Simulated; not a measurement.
# BaN$_{2}$: input and output

input.yaml

```yaml
crystal:
  lattice:
    - [3.64062, 2.230853, 0.0]
    - [3.64062, -2.230853, 0.0]
    - [1.886181, 0.0, -7.100764]
  atoms:
    - { symbol: Ba, position: [0.2004, 0.7996, 0.75] }
    - { symbol: Ba, position: [0.7996, 0.2004, 0.25] }
    - { symbol: "N", position: [0.4433, 0.1507, 0.9546] }
    - { symbol: "N", position: [0.8493, 0.5567, 0.5454] }
    - { symbol: "N", position: [0.5567, 0.8493, 0.0454] }
    - { symbol: "N", position: [0.1507, 0.4433, 0.4546] }
  symmetry: { tolerance: 0.0003 }
kpoints:
  mp_grid: { grid: [5, 5, 3], shift: [0, 0, 0] }
  band_path:
    path:
      - [0.0, 0.0, 0.0]
      - [0.35049445, -0.35049445, 0.0]
      - [-0.35049445, -0.64950555, 0.0]
      - [-0.5, -0.5, 0.0]
      - [0.0, 0.0, 0.0]
      - [-0.5, -0.5, -0.5]
      - [-0.32492569, -0.67507431, -0.5]
      - [0.32492569, -0.32492569, -0.5]
      - [0.0, 0.0, -0.5]
      - [0.0, 0.0, 0.0]
      - [0.0, -0.5, -0.5]
    npoints: 6
magnetization:
  noncollinear: true
  spin_orbit: true
scf:
  occupations: { method: fermi_dirac, width: 0.1095 }
  lower_state_search: "off"
  max_iter: 200
hamiltonian:
  pseudopotentials: { kind: paw_fr }
  xc: r2scan
basis:
  ecutwfc: 500
  fft_grid_basis: typed
output:
  forces: true
  stress: true
  eigenvalues: true
  bader: true
  populations: true
  elf: true
  write_potential: true
  volumetric_format: npy
  dos:
    e_range: [-12, 8]
    de: 0.05
    projected: { site_lists: { Ba: [Ba], "N": ["N"] } }
    method: { smearing: { sigma: 0.1, scheme: gaussian } }
checkpoint:
  read: saved_state
```

The saved state is an earlier solution for the same cell, perhaps on another mesh. The state carries no moments; the state need not be the lowest.

Parts of the output:

```
Pseudopotentials: kind: paw_fr
Pseudopotential: Ba, paw_fr, valence charge 10, recommended cutoff 500 eV (meta_gga), Ba.paw#standard-fr
Pseudopotential: N, paw_fr, valence charge 5, recommended cutoff 500 eV (meta_gga), N.paw#standard-fr
Functional definition: r2SCAN
  exchange = r2scan_x(k0 = k0, k1 = k1, a1 = a1)
  correlation = r2scan_c
Crystal: 6 atoms, lattice volume = 115.340 Å³
Basis set: ecut = 500 eV, 2923 PW (Γ), exchange–correlation on 128×128×216 points (64 copies of the dense FFT grid, shifted against one another)
Bands: 52, of which v1, the nominal top of the filled ones, is band 40 counted from 1 (39 counted from 0)
Symmetry: 4 space group operations + 4 with time reversal
Magnetic group: BNS 15.86 (UNI 93), of the structure as read, at distance tolerance 1.5e-3 Å
k-points: 24 of 75
Initial density: read from a saved state, or passed on in memory by an earlier SCF of this step, an earlier step, the calling program or the single point that the run made first
Functional: x = r2scan, c = r2scan; τ floored in thin density (d = 2e-4 eV/Å³)
SCF iter   1: F=-13445.2295 eV  Δρ=3.54e-3  dr2=1.52e-3  dr2_τ=5.38e-4  dr2_m=0.00e0 (ungated)  |M|=0.00e0 ∫|m|=0.00e0 μB
SCF iter   2: F=-13445.2307 eV  Δρ=2.51e-3  dr2=6.38e-4  dr2_τ=1.95e-4  dr2_m=0.00e0 (ungated)  |M|=0.00e0 ∫|m|=0.00e0 μB
SCF iter   3: F=-13445.2310 eV  Δρ=3.74e-4  dr2=2.97e-5  dr2_τ=5.63e-6  dr2_m=0.00e0 (ungated)  |M|=0.00e0 ∫|m|=0.00e0 μB
SCF iter   4: F=-13445.2311 eV  Δρ=6.00e-5  dr2=5.52e-6  dr2_τ=4.17e-8  dr2_m=0.00e0 (ungated)  |M|=0.00e0 ∫|m|=0.00e0 μB
SCF iter   5: F=-13445.2311 eV  Δρ=1.67e-5  dr2=4.68e-7  dr2_τ=9.98e-9  dr2_m=0.00e0 (ungated)  |M|=0.00e0 ∫|m|=0.00e0 μB
SCF iter   6: F=-13445.2311 eV  Δρ=3.65e-6  dr2=1.21e-8  dr2_τ=2.74e-10  dr2_m=0.00e0 (ungated)  |M|=0.00e0 ∫|m|=0.00e0 μB
Magnetization: |M| = 0.0000 μB,  M = (+0.0000, +0.0000, +0.0000) μB
Absolute magnetization: 0.0000 μB (∫|m|)
  site 0: m = (+0.0000, +0.0000, +0.0000) μB, |m| = 0.0000 μB  (R = 1.11 Å)
  site 1: m = (+0.0000, +0.0000, +0.0000) μB, |m| = 0.0000 μB  (R = 1.11 Å)
  site 2: m = (+0.0000, +0.0000, +0.0000) μB, |m| = 0.0000 μB  (R = 0.51 Å)
  site 3: m = (+0.0000, +0.0000, +0.0000) μB, |m| = 0.0000 μB  (R = 0.51 Å)
  site 4: m = (+0.0000, +0.0000, +0.0000) μB, |m| = 0.0000 μB  (R = 0.51 Å)
  site 5: m = (+0.0000, +0.0000, +0.0000) μB, |m| = 0.0000 μB  (R = 0.51 Å)
Free energy (F): -13445.2311 eV
Harris-Foulkes:  -13445.2311 eV  (|F-HF|=8.84e-9)
Internal energy: -13445.1086 eV  (E = F + TS)
E sigma→0 (E₀):  -13445.1698 eV
Entropy (-TS):   -0.1225 eV (-20.418 meV/atom)
Fermi energy:    9.0121 eV
--- Per-component energies (eV) ---
  E_band       = -139.5898
  E_kinetic    = 852.6880
  E_local      = -1533.9377  (includes V_loc(G=0)·N_el)
  E_nonlocal   = 295.0853
  E_hartree    = 494.2873
  E_xc         = -549.0934
  E_vxc        = -630.0424  (∫ρ·V_xc dr)
  E_paw        = -10989.6153  (= ΣΔE_a)
  E_vpaw       = -147.2493  (= ΣTr[D̂ρ^β])
  E_aug_tail   = 0.0000  (compensation charges beyond the density's cutoff)
  E_vtau       = 35.2900  (kinetic-family band-sum trace: ∫τ·v_τ [+ j·A + Jᵃ·Aᵃ] dr)
  E_ewald      = -2014.5439
  E_core_change = 0.0210  (= ΣΔE_core)
  E_smearing   = -0.1225  (= −TS)
--- Forces (eV/Å), atoms counted from 1 ---
  atom   1  Ba     0.0000     0.2104     0.0000
  atom   2  Ba     0.0000    -0.2104     0.0000
  atom   3  N     -0.4578     0.7961    -0.5651
  atom   4  N      0.4578     0.7961     0.5651
  atom   5  N      0.4578    -0.7961     0.5651
  atom   6  N     -0.4578    -0.7961    -0.5651
--- Stress (GPa, compression-positive) ---
       -3.2041       0.0000      -0.9718
        0.0000      -4.6138       0.0000
       -0.9718       0.0000      -3.2282
  P = ⅓ Tr σ = -3.6820 GPa (-36.820 kbar)
--- Löwdin populations: 6 sites ---
  site symbol       q [e]
     0     Ba      8.2351
     1     Ba      8.2351
     2      N      5.5942
     3      N      5.5942
     4      N      5.5942
     5      N      5.5942
  spilling = 0.0288 (of n_electrons = 40.0000)
--- Bader charges: 6 sites ---
  site symbol  charge [e]  shift [e]  m_x [muB]  m_y [muB]  m_z [muB]
     0     Ba      1.3782     0.0000     0.0000     0.0000     0.0000
     1     Ba      1.3782     0.0000     0.0000     0.0000     0.0000
     2      N     -0.6891     0.0000     0.0000     0.0000     0.0000
     3      N     -0.6891     0.0000     0.0000     0.0000     0.0000
     4      N     -0.6891     0.0000     0.0000     0.0000     0.0000
     5      N     -0.6891     0.0000     0.0000     0.0000     0.0000
```

Origin: a database entry at a rescaled volume. Caveats: the k mesh is coarse if the cell is a metal.

Timing: the run behind this (6 atoms in its input) took 2.2 min on 2 threads (processor not recorded). The program was a development build.
